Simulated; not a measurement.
## Contact densities of SrCd against volume

```yaml
crystal:
  lattice:
    - [4.00300, 0.00000, 0.00000]
    - [0.00000, 4.00300, 0.00000]
    - [0.00000, 0.00000, 4.00300]
  atoms:
    - { symbol: Sr, position: [0.50000, 0.50000, 0.50000] }
    - { symbol: Cd, position: [0.00000, 0.00000, 0.00000] }
```

Atoms are numbered in the order listed.

The cell is COD entry 2310286, as deposited and not checked against the literature; nothing was relaxed.

The calculation used an electronic-structure code, DFT, PBE, all-electron PAW with datasets made for the crystal, scalar-relativistic.

The runs use a Γ-centred 10×10×10 k mesh, Fermi–Dirac smearing of 0.08 eV, cutoff 240 eV (chosen by the program for this cell), no spin polarisation.

The contact density is the mean electron density over the nuclear volume; its changes follow the s electrons' response to bonding and compression. Changes below are taken from the unscaled cell, where it is 401149 e/Å³ at Sr1, 1.03597e+06 e/Å³ at Cd2.

| V/V(cell) | P (GPa) | Δρ(0) Sr1 (e/Å³) | Δρ(0) Cd2 (e/Å³) |
| --- | --- | --- | --- |
| 0.9405 | 3.5 | ? | 2.51 |
| 1.0000 | 1.4 | 0.00 | 0.00 |
| 1.0600 | -0.1 | ? | ? |

Q: Give the missing entry: row "1.0600", column "Δρ(0) Cd2 (e/Å³)".

A: -1.92.

Q: Fill in "Δρ(0) Sr1 (e/Å³)" for the row "0.9405".

A: 0.79.

Q: Fill in "Δρ(0) Sr1 (e/Å³)" for the row "1.0600".

A: -0.60.

The datasets are made afresh for each cell, so very small changes are uncertain.

Run times: 3 timed runs behind this (inputs of 2 atoms) took 8.4 to 15 s of wall time each, on one thread (processor not recorded). Launch command: `dft run input.yaml --threads 1 --pin off --max-ram 2048MiB --backend cpu --events-out ev --progress --plain --runs-dir out`. The program was a development build.
